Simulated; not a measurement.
Input, command and steps of a relaxation.

```yaml
crystal:
  lattice:
    - [1.5173981274, 0.8760702173, 5.8350819576]
    - [-1.5173981274, 0.8760702173, 5.8350819576]
    - [0.0, -1.7521404346, 5.8350819576]
  atoms:
    - { symbol: Al, position: [0.8070510711, 0.8070510711, 0.8070510711] }
    - { symbol: Al, position: [0.3068118166, 0.3068118166, 0.3068118166] }
    - { symbol: O, position: [0.9718033348, 0.9718033348, 0.9718033348] }
    - { symbol: O, position: [0.4178720002, 0.4178720002, 0.4178720002] }
    - { symbol: O, position: [0.1934607572, 0.1934607572, 0.1934607572] }
basis:
  ecutwfc: 420
kpoints:
  mp_grid: { grid: [12, 12, 12] }
hamiltonian:
  xc: pbe
  dispersion: d3bj
scf:
  occupations: { method: gaussian, width: 0.02 }
output:
  forces: true
  stress: true
  eigenvalues: true
relax:
  adjacent_minimum: "off"
  f_tol: 0.005
  max_steps: 50
  cell: { stress_tol: 0.05 }
```

```bash
dft run input.yaml --threads 1 --pin off --max-ram 2560MiB --backend cpu --events-out ev --progress --plain --runs-dir out
```

Method: DFT PBE+D3(BJ), scalar-relativistic, plane waves, PAW.

Of 8 frames 7 are shown, positions in Å and forces in eV/Å; the SCF threshold varies from step to step. Steps run on the plane waves of an earlier cell, with a Pulay correction in the pressure. The basis is chosen afresh for the last frame, the zero of the energies, and at times for earlier ones too; energy and pressure step there, also at an unchanged geometry.

```xyz
5
Lattice="1.5174 0.8761 5.8351 -1.5174 0.8761 5.8351 0.0000 -1.7521 5.8351" Properties=species:S:1:pos:R:3:forces:R:3 pbc="T T T" step=1 free_energy_over_end_meV_per_atom=2.01 pressure_GPa=-3.79
Al    0.0000    0.0000   14.1276    0.0000    0.0000   -0.0004
Al    0.0000    0.0000    5.3708    0.0000    0.0000    0.0011
O     0.0000    0.0000   17.0117    0.0000    0.0000   -0.0002
O     0.0000    0.0000    7.3150    0.0000    0.0000   -0.0012
O     0.0000    0.0000    3.3866    0.0000    0.0000    0.0008
5
Lattice="1.5139 0.8741 5.8134 -1.5139 0.8741 5.8134 0.0000 -1.7481 5.8134" Properties=species:S:1:pos:R:3:forces:R:3 pbc="T T T" step=2 free_energy_over_end_meV_per_atom=0.23 pressure_GPa=-2.02
Al    0.0000    0.0000   14.0753    0.0000    0.0000    0.0068
Al    0.0000    0.0000    5.3508    0.0000    0.0000   -0.0063
O     0.0000    0.0000   16.9479    0.0000    0.0000    0.0066
O     0.0000    0.0000    7.2882    0.0000    0.0000   -0.0198
O     0.0000    0.0000    3.3742    0.0000    0.0000    0.0127
5
Lattice="1.5093 0.8714 5.7946 -1.5093 0.8714 5.7946 0.0000 -1.7428 5.7946" Properties=species:S:1:pos:R:3:forces:R:3 pbc="T T T" step=3 free_energy_over_end_meV_per_atom=-0.75 pressure_GPa=0.05
Al    0.0000    0.0000   14.0301    0.0000    0.0000   -0.0076
Al    0.0000    0.0000    5.3330    0.0000    0.0000   -0.0031
O     0.0000    0.0000   16.8930    0.0000    0.0000    0.0032
O     0.0000    0.0000    7.2629    0.0000    0.0000    0.0174
O     0.0000    0.0000    3.3651    0.0000    0.0000   -0.0100
5
Lattice="1.5095 0.8715 5.7947 -1.5095 0.8715 5.7947 0.0000 -1.7430 5.7947" Properties=species:S:1:pos:R:3:forces:R:3 pbc="T T T" step=4 free_energy_over_end_meV_per_atom=-0.74 pressure_GPa=0.00
Al    0.0000    0.0000   14.0300    0.0000    0.0000   -0.0018
Al    0.0000    0.0000    5.3331    0.0000    0.0000   -0.0054
O     0.0000    0.0000   16.8934    0.0000    0.0000    0.0022
O     0.0000    0.0000    7.2635    0.0000    0.0000    0.0009
O     0.0000    0.0000    3.3646    0.0000    0.0000    0.0041
5
Lattice="1.5095 0.8715 5.7951 -1.5095 0.8715 5.7951 0.0000 -1.7430 5.7951" Properties=species:S:1:pos:R:3:forces:R:3 pbc="T T T" step=5 free_energy_over_end_meV_per_atom=-0.74 pressure_GPa=0.00
Al    0.0000    0.0000   14.0307    0.0000    0.0000    0.0009
Al    0.0000    0.0000    5.3330    0.0000    0.0000   -0.0028
O     0.0000    0.0000   16.8951    0.0000    0.0000    0.0001
O     0.0000    0.0000    7.2641    0.0000    0.0000    0.0011
O     0.0000    0.0000    3.3651    0.0000    0.0000    0.0007
5
Lattice="1.5095 0.8715 5.7951 -1.5095 0.8715 5.7951 0.0000 -1.7430 5.7951" Properties=species:S:1:pos:R:3:forces:R:3 pbc="T T T" step=6 free_energy_over_end_meV_per_atom=0.00 pressure_GPa=-0.16
Al    0.0000    0.0000   14.0307    0.0000    0.0000    0.0009
Al    0.0000    0.0000    5.3330    0.0000    0.0000   -0.0028
O     0.0000    0.0000   16.8951    0.0000    0.0000    0.0001
O     0.0000    0.0000    7.2641    0.0000    0.0000    0.0012
O     0.0000    0.0000    3.3651    0.0000    0.0000    0.0006
5
Lattice="1.5092 0.8713 5.7933 -1.5092 0.8713 5.7933 0.0000 -1.7426 5.7933" Properties=species:S:1:pos:R:3:forces:R:3 pbc="T T T" step=8 free_energy_over_end_meV_per_atom=0.00 pressure_GPa=-0.01
Al    0.0000    0.0000   14.0262    0.0000    0.0000    0.0001
Al    0.0000    0.0000    5.3311    0.0000    0.0000   -0.0003
O     0.0000    0.0000   16.8899    0.0000    0.0000    0.0000
O     0.0000    0.0000    7.2619    0.0000    0.0000    0.0001
O     0.0000    0.0000    3.3641    0.0000    0.0000    0.0001
```

The run took 3.4 min on 1 thread of Intel(R) Xeon(R) Processor @ 2.50GHz (Skylake/Cascade Lake), with other jobs on the host, peak memory 0.48 GiB.